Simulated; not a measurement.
# SiO2 (Ima2): further runs, part 2 of 2

## 3. Relaxation of cell and atoms, PBE

The input, input.yaml:

```yaml
crystal:
  lattice:
    - [-5.1085, 3.97895, 2.47825]
    - [5.1085, -3.97895, 2.47825]
    - [5.1085, 3.97895, -2.47825]
  atoms:
    - { symbol: Si, position: [0.1434, 0.89817, 0.04157] }
    - { symbol: Si, position: [0.8566, 0.10183, 0.95843] }
    - { symbol: Si, position: [0.1434, 0.60183, 0.74523] }
    - { symbol: Si, position: [0.8566, 0.39817, 0.25477] }
    - { symbol: O, position: [0.90569, 0.90569, 0.0] }
    - { symbol: O, position: [0.90569, 0.40569, 0.5] }
    - { symbol: O, position: [0.0339, 0.70843, 0.82547] }
    - { symbol: O, position: [0.88296, 0.20843, 0.17453] }
    - { symbol: O, position: [0.12464, 0.7359, 0.23008] }
    - { symbol: O, position: [0.50582, 0.89456, 0.76992] }
    - { symbol: O, position: [0.12464, 0.39456, 0.88874] }
    - { symbol: O, position: [0.50582, 0.2359, 0.11126] }
hamiltonian:
  xc: pbe
  pseudopotentials: { kind: paw }
kpoints:
  mp_grid: { grid: [6, 6, 6] }
scf:
  occupations: { method: fermi_dirac, width: 0.05 }
output:
  forces: true
  stress: true
  eigenvalues: true
relax:
  f_tol: 0.01
  max_steps: 40
  cell: { stress_tol: 0.05 }
```

Potentials or basis: built-in PAW.

The run is started by

```
$ dft run input.yaml --threads 4 --pin off --max-ram 11264MiB --backend cpu --events-out ev --progress --plain --runs-dir out
```

Run time: 2.6 min. Hardware: 4 threads of Arm Neoverse V2, shared host; peak memory 0.82 GiB.

Results (log left out):

```yaml
Free_energy: -7096.3260 eV
Relaxed_volume: 18.40 Å³/atom
Relaxed_cell: a = 7.063 Å, b = 7.063 Å, c = 7.063 Å, α = 90.53°, β = 104.92°, γ = 137.16°
Space_group_after_relaxing_to_0.05_Å: Ima2 (No. 46)
Energy_gained_by_relaxing: 14.5 meV/atom
Ionic_steps: 15
Pressure_after_relaxing: 0.0 GPa
Band_gap_on_the_k_mesh: 5.62 eV, indirect (least direct gap 5.86 eV)
```

Step by step:
```csv
step,energy change (eV),largest force (eV/Å),volume (Å³)
1,0.0000,0.4097,201.50
2,-0.0399,0.2444,204.58
3,-0.0690,0.1934,210.30
4,-0.0870,0.0495,214.08
5,-0.0852,0.0507,215.53
6,-0.0869,0.0084,215.15
7,-0.1533,0.0078,215.15
8,-0.1565,0.0138,219.08
9,-0.1547,0.0036,219.83
10,-0.1723,0.0037,219.83
11,-0.1716,0.0029,220.61
12,-0.1715,0.0233,220.71
13,-0.1714,0.0179,220.76
14,-0.1714,0.0002,220.75
15,-0.1744,0.0005,220.75
```

Final structure:
```
Si O
1.0
    -4.97116    4.30380    2.57943
     4.97116   -4.30380    2.57943
     4.97116    4.30380   -2.57943
Si O
4 8
Direct
  0.14944 0.90683 0.05698
  0.84985 0.09245 0.94302
  0.14944 0.59245 0.74261
  0.84985 0.40683 0.25739
  0.94044 0.94044 0.00000
  0.94044 0.44044 0.50000
  0.07486 0.72717 0.84769
  0.87947 0.22717 0.15231
  0.07426 0.72911 0.22568
  0.50343 0.84858 0.77432
  0.07426 0.34858 0.84515
  0.50343 0.22911 0.15485
```

Levels at points of the mesh, in eV from the valence-band top:
```
              k point  band 30  band 31  band 32  band 33  band 34  band 35
   (0.00, 0.00, 0.00)    -0.43    -0.32    -0.24     5.62     8.84     8.93
  (0.00, 0.00, -0.50)    -0.38    -0.28    -0.08     6.63     7.16     8.86
  (0.00, -0.50, 0.00)    -0.83    -0.16    -0.16     7.89     7.89     8.99
 (0.00, -0.50, -0.50)    -0.72    -0.48     0.00     7.72     8.24     8.67
(-0.50, -0.50, -0.50)    -0.36    -0.02    -0.01     7.50     7.56     8.01
```

Caveat: the plane-wave basis is chosen anew once the cell has moved, so the energies of steps on either side of that aren't comparable; the pressure holds a Pulay correction of +0.4 GPa for the finite cutoff. PBE usually gives volumes a little too large and moduli too small.

## 4. Relaxation of cell and atoms, PBEsol

Changes to input.yaml since step 3:

```diff
@@ -19,3 +19,3 @@
 hamiltonian:
-  xc: pbe
+  xc: pbesol
   pseudopotentials: { kind: paw }
```

The run is started by

```
$ dft run input.yaml --threads 4 --pin off --max-ram 11264MiB --backend cpu --events-out ev --progress --plain --runs-dir out
```

It took 2.8 min on 4 threads of Arm Neoverse V2, shared host; peak memory 0.81 GiB.

The run converged. Its results:

| Quantity | Value |
| --- | --- |
| Free energy | -6986.4106 eV |
| Relaxed volume | 18.06 Å³/atom |
| Relaxed cell | a = 7.024 Å, b = 7.024 Å, c = 7.024 Å, α = 90.41°, β = 104.98°, γ = 137.25° |
| Space group after relaxing (to 0.05 Å) | Ima2 (No. 46) |
| Energy gained by relaxing | 8.9 meV/atom |
| Ionic steps | 16 |
| Pressure after relaxing | 0.0 GPa |
| Largest force after relaxing | 0.006 eV/Å |
| Band gap on the k mesh | 5.72 eV, indirect (least direct gap 5.98 eV) |

Forces on the atoms (eV/Å):
```
Si  -0.005 -0.003 -0.002
Si   0.005  0.003 -0.002
Si   0.005 -0.003 -0.002
Si  -0.005  0.003 -0.002
O    0.000  0.000  0.001
O    0.000  0.000  0.001
O    0.000  0.004  0.001
O    0.000 -0.004  0.001
O    0.002 -0.002  0.001
O   -0.002  0.002  0.001
O   -0.002 -0.002  0.001
O    0.002  0.002  0.001
```

Step by step:
| step | energy change (eV) | largest force (eV/Å) | volume (Å³) |
| --- | --- | --- | --- |
| 1 | 0.0000 | 0.2567 | 201.50 |
| 2 | -0.0133 | 0.2152 | 202.92 |
| 3 | -0.0381 | 0.1294 | 207.70 |
| 4 | -0.0441 | 0.0350 | 210.28 |
| 5 | -0.0408 | 0.0661 | 211.95 |
| 6 | -0.0425 | 0.0129 | 211.52 |
| 7 | -0.0423 | 0.0034 | 211.59 |
| 8 | -0.0904 | 0.0045 | 211.59 |
| 9 | -0.0911 | 0.0069 | 214.24 |
| 10 | -0.0887 | 0.0047 | 215.47 |
| 11 | -0.1038 | 0.0050 | 215.47 |
| 12 | -0.1025 | 0.0292 | 216.48 |
| 13 | -0.1025 | 0.0045 | 216.50 |
| 14 | -0.1061 | 0.0043 | 216.50 |
| 15 | -0.1056 | 0.0059 | 216.77 |
| 16 | -0.1064 | 0.0061 | 216.77 |

Final structure:
```yaml
crystal:
  lattice:
    - [-4.94942, 4.27701, 2.55998]
    - [4.94942, -4.27701, 2.55998]
    - [4.94942, 4.27701, -2.55998]
  atoms:
    - { symbol: Si, position: [0.14936, 0.90673, 0.05681] }
    - { symbol: Si, position: [0.84992, 0.09255, 0.94319] }
    - { symbol: Si, position: [0.14936, 0.59255, 0.74264] }
    - { symbol: Si, position: [0.84992, 0.40673, 0.25736] }
    - { symbol: O, position: [0.93743, 0.93743, 0.00000] }
    - { symbol: O, position: [0.93743, 0.43743, 0.50000] }
    - { symbol: O, position: [0.07299, 0.72557, 0.84742] }
    - { symbol: O, position: [0.87815, 0.22557, 0.15258] }
    - { symbol: O, position: [0.07850, 0.73114, 0.22734] }
    - { symbol: O, position: [0.50380, 0.85116, 0.77266] }
    - { symbol: O, position: [0.07850, 0.35116, 0.84736] }
    - { symbol: O, position: [0.50380, 0.23114, 0.15264] }
```

Levels at points of the mesh, in eV from the valence-band top:
```tsv
k point	band 29	band 30	band 31	band 32	band 33	band 34	band 35	band 36
(0.00, 0.00, 0.00)	-0.95	-0.44	-0.36	-0.25	5.72	8.99	9.04	9.05
(0.00, 0.00, -0.50)	-0.47	-0.41	-0.29	-0.09	6.70	7.33	8.93	9.07
(0.00, -0.50, 0.00)	-0.85	-0.85	-0.17	-0.17	8.00	8.00	9.01	9.01
(0.00, -0.50, -0.50)	-0.82	-0.74	-0.49	0.00	7.83	8.37	8.69	8.89
(-0.50, -0.50, -0.50)	-0.45	-0.41	-0.02	-0.02	7.60	7.61	8.22	8.28
```

Caveat: the plane-wave basis is chosen anew once the cell has moved, so the energies of steps on either side of that aren't comparable; the pressure holds a Pulay correction of +0.5 GPa for the finite cutoff; the PAW data sets come from PBE, with cores solved anew for the run's functional, which leaves a small shift of forces and pressure.

## 5. Relaxation of cell and atoms, RPBE

Changes to input.yaml since step 4:

```diff
@@ -19,3 +19,3 @@
 hamiltonian:
-  xc: pbesol
+  xc: rpbe
   pseudopotentials: { kind: paw }
@@ -29,2 +29,6 @@
   eigenvalues: true
+  write_density: true
+  write_potential: true
+  elf: true
+  volumetric_format: npy
 relax:
```

The run is started by

```
$ dft run input.yaml --threads 4 --pin off --max-ram 11264MiB --backend cpu --events-out ev --progress --plain --runs-dir out
```

Wall time 2.4 min (4 threads of Arm Neoverse V2, shared host); peak memory 0.77 GiB.

Results (log left out):

```yaml
Free_energy: -7122.9157 eV
Relaxed_volume: 18.73 Å³/atom
Relaxed_cell: a = 7.105 Å, b = 7.105 Å, c = 7.105 Å, α = 90.57°, β = 104.90°, γ = 137.12°
Space_group_after_relaxing_to_0.05_Å: Ima2 (No. 46)
Energy_gained_by_relaxing: 24.0 meV/atom
Ionic_steps: 12
Pressure_after_relaxing: 0.0 GPa
Band_gap_on_the_k_mesh: 5.56 eV, indirect (least direct gap 5.79 eV)
```

Forces on the atoms (eV/Å):
```
Si  -0.002  0.000  0.001
Si   0.002  0.000  0.001
Si   0.002  0.000  0.001
Si  -0.002  0.000  0.001
O    0.000  0.000  0.001
O    0.000  0.000  0.001
O    0.000  0.002  0.000
O    0.000 -0.002  0.000
O    0.002  0.000 -0.002
O   -0.002  0.000 -0.002
O   -0.002  0.000 -0.002
O    0.002  0.000 -0.002
```

Stress tensor (GPa, compression positive):
```
-0.05  0.00  0.00
 0.00  0.03  0.00
 0.00  0.00  0.02
```

Step by step:
| step | energy change (eV) | largest force (eV/Å) | volume (Å³) |
| --- | --- | --- | --- |
| 1 | 0.0000 | 0.6118 | 201.50 |
| 2 | -0.1041 | 0.3561 | 206.46 |
| 3 | -0.1567 | 0.2018 | 213.69 |
| 4 | -0.1784 | 0.0720 | 218.56 |
| 5 | -0.1808 | 0.0521 | 219.17 |
| 6 | -0.1818 | 0.0076 | 218.94 |
| 7 | -0.2633 | 0.0072 | 218.94 |
| 8 | -0.2709 | 0.0123 | 223.15 |
| 9 | -0.2693 | 0.0041 | 224.21 |
| 10 | -0.2867 | 0.0044 | 224.21 |
| 11 | -0.2869 | 0.0023 | 224.80 |
| 12 | -0.2884 | 0.0025 | 224.80 |

Final structure:
```yaml
crystal:
  lattice:
    - [-4.99850, 4.32977, 2.59672]
    - [4.99850, -4.32977, 2.59672]
    - [4.99850, 4.32977, -2.59672]
  atoms:
    - { symbol: Si, position: [0.14932, 0.90667, 0.05675] }
    - { symbol: Si, position: [0.84992, 0.09257, 0.94325] }
    - { symbol: Si, position: [0.14932, 0.59257, 0.74266] }
    - { symbol: Si, position: [0.84992, 0.40667, 0.25734] }
    - { symbol: O, position: [0.94211, 0.94211, 0.00000] }
    - { symbol: O, position: [0.94211, 0.44211, 0.50000] }
    - { symbol: O, position: [0.07491, 0.72793, 0.84698] }
    - { symbol: O, position: [0.88096, 0.22793, 0.15302] }
    - { symbol: O, position: [0.07202, 0.72773, 0.22445] }
    - { symbol: O, position: [0.50328, 0.84757, 0.77555] }
    - { symbol: O, position: [0.07202, 0.34757, 0.84429] }
    - { symbol: O, position: [0.50328, 0.22773, 0.15571] }
```

Levels at points of the mesh, in eV from the valence-band top:
```
              k point  band 28  band 29  band 30  band 31  band 32  band 33  band 34  band 35  band 36  band 37
   (0.00, 0.00, 0.00)    -1.01    -0.88    -0.42    -0.29    -0.23     5.56     8.57     8.84     8.91     9.40
  (0.00, 0.00, -0.50)    -1.07    -0.43    -0.36    -0.26    -0.07     6.62     6.99     8.77     9.05     9.37
  (0.00, -0.50, 0.00)    -1.12    -0.80    -0.80    -0.16    -0.16     7.79     7.79     8.93     8.93     9.26
 (0.00, -0.50, -0.50)    -0.97    -0.77    -0.69    -0.46     0.00     7.62     8.14     8.59     8.64     9.09
(-0.50, -0.50, -0.50)    -1.01    -0.41    -0.33    -0.02    -0.01     7.44     7.52     7.80     8.09     9.12
```

Caveat: the plane-wave basis is chosen anew once the cell has moved, so the energies of steps on either side of that aren't comparable; the pressure holds a Pulay correction of +0.4 GPa for the finite cutoff; the PAW data sets come from PBE, with cores solved anew for the run's functional, which leaves a small shift of forces and pressure. As with any semilocal functional, this RPBE gap is likely too small.

## 6. Summary

| level | gap on the mesh (eV) | pressure (GPa) | relaxed volume (Å³/atom) |
| --- | --- | --- | --- |
| LDA | 5.68 | 0.0 | 17.70 |
| PBE | 5.62 | 0.0 | 18.40 |
| PBEsol | 5.72 | 0.0 | 18.06 |
| RPBE | 5.56 | 0.0 | 18.73 |

Alike in all rows: task relaxation of cell and atoms; potentials or basis built-in PAW; no spin polarisation; cell relaxed; k mesh 6 × 6 × 6; cutoff (eV) 420; smearing fermi-dirac 0.05 eV.

Caveats: the plane-wave basis is chosen anew once the cell has moved, so the energies of steps on either side of that aren't comparable; the PAW data sets come from PBE, with cores solved anew for the run's functional, which leaves a small shift of forces and pressure (some runs).

Total energies depend on the potentials used, so only differences within one code and one set of settings carry meaning.
